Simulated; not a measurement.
# BaPb2C2O6F2 — Ba-137 NMR of the central transition

Cell: a Materials Project structure (computed, not necessarily an observed phase), atoms as given.

Space group R-3m:H (No. 166); a = 5.2488, c = 24.0514 Å, γ = 120.00°.

| site | Wyckoff | site symmetry | x | y | z |
| --- | --- | --- | --- | --- | --- |
| Ba | 3a | -3m | 0.0000 | 0.0000 | 0.0000 |
| Pb | 6c | 3m | 0.0000 | 0.0000 | 0.2166 |
| C | 6c | 3m | 0.0000 | 0.0000 | 0.4298 |
| O | 18h | .m | 0.8571 | 0.1429 | 0.4306 |
| F | 6c | 3m | 0.0000 | 0.0000 | 0.3098 |

One atom of each set is listed; the run and its k-mesh use a cell of 13 atoms with edges of 8.57, 8.57, 8.57 Å.

The numbers come from a DFT calculation (r2SCAN, plane waves and PAW, scalar-relativistic, 500 eV cutoff, Γ-centred 5×5×5 k-points, Fermi–Dirac smearing 0.02 eV).

Ba-137 has I = 3/2 and Q = 236.0 mb (Pyykkö 2018); at 21.1 T its Larmor frequency is ν₀ = 100.5 MHz (from the bare nuclear moment; shielding lowers the observed one by a per cent or two). Only the quadrupole interaction is simulated: positions count from each site's isotropic chemical shift, and shift anisotropy, dipolar and J coupling are left out.

**Question.** Simulate the second-order pattern (static powder, Gaussian broadening 50 kHz) of site Ba (6 O at 2.91 Å, 6 F at 3.08 Å).

**Answer.** The calculation gives C_Q = -30.1 MHz and η = 0.00, so ν_Q = 15.1 MHz and the centre of gravity lies at -2249 ppm (-226 kHz).

```json
{"offset (kHz)": "-826.2", "height": "0"}
{"offset (kHz)": "-783.5", "height": "27"}
{"offset (kHz)": "-740.8", "height": "100"}
{"offset (kHz)": "-698.2", "height": "75"}
{"offset (kHz)": "-655.5", "height": "53"}
{"offset (kHz)": "-612.8", "height": "44"}
{"offset (kHz)": "-570.2", "height": "39"}
{"offset (kHz)": "-527.5", "height": "36"}
{"offset (kHz)": "-484.8", "height": "33"}
{"offset (kHz)": "-442.2", "height": "32"}
{"offset (kHz)": "-399.5", "height": "30"}
{"offset (kHz)": "-356.8", "height": "29"}
{"offset (kHz)": "-314.1", "height": "28"}
{"offset (kHz)": "-271.5", "height": "28"}
{"offset (kHz)": "-228.8", "height": "27"}
{"offset (kHz)": "-186.1", "height": "27"}
{"offset (kHz)": "-143.5", "height": "27"}
{"offset (kHz)": "-100.8", "height": "26"}
{"offset (kHz)": "-58.1", "height": "26"}
{"offset (kHz)": "-15.5", "height": "25"}
{"offset (kHz)": "27.2", "height": "21"}
{"offset (kHz)": "69.9", "height": "21"}
{"offset (kHz)": "112.6", "height": "22"}
{"offset (kHz)": "155.2", "height": "24"}
{"offset (kHz)": "197.9", "height": "25"}
{"offset (kHz)": "240.6", "height": "28"}
{"offset (kHz)": "283.2", "height": "31"}
{"offset (kHz)": "325.9", "height": "37"}
{"offset (kHz)": "368.6", "height": "53"}
{"offset (kHz)": "411.2", "height": "71"}
{"offset (kHz)": "453.9", "height": "19"}
{"offset (kHz)": "496.6", "height": "0"}
```

An axis of threefold or higher order runs through Ba, so V_zz lies along it and η is zero.

At this cell the principal stresses reach 5 GPa in size with r2SCAN, which can matter for small gradients. The largest force is 0.7 eV/Å, so the atoms aren't at the calculated equilibrium and relaxing them would move these values. Without spin–orbit coupling (the program notes it for Ba) the gradients can shift by some per cent, and by up to a factor of two, as the program warns.

Hardware: 1 thread of Arm Neoverse V1 (aarch64; 8 cores open to the job, memory cap 2.5 GiB, no GPU), a shared host with a load of 0.5 a core. Wall time 50 s, CPU time 50 s, peak memory 1 GiB.
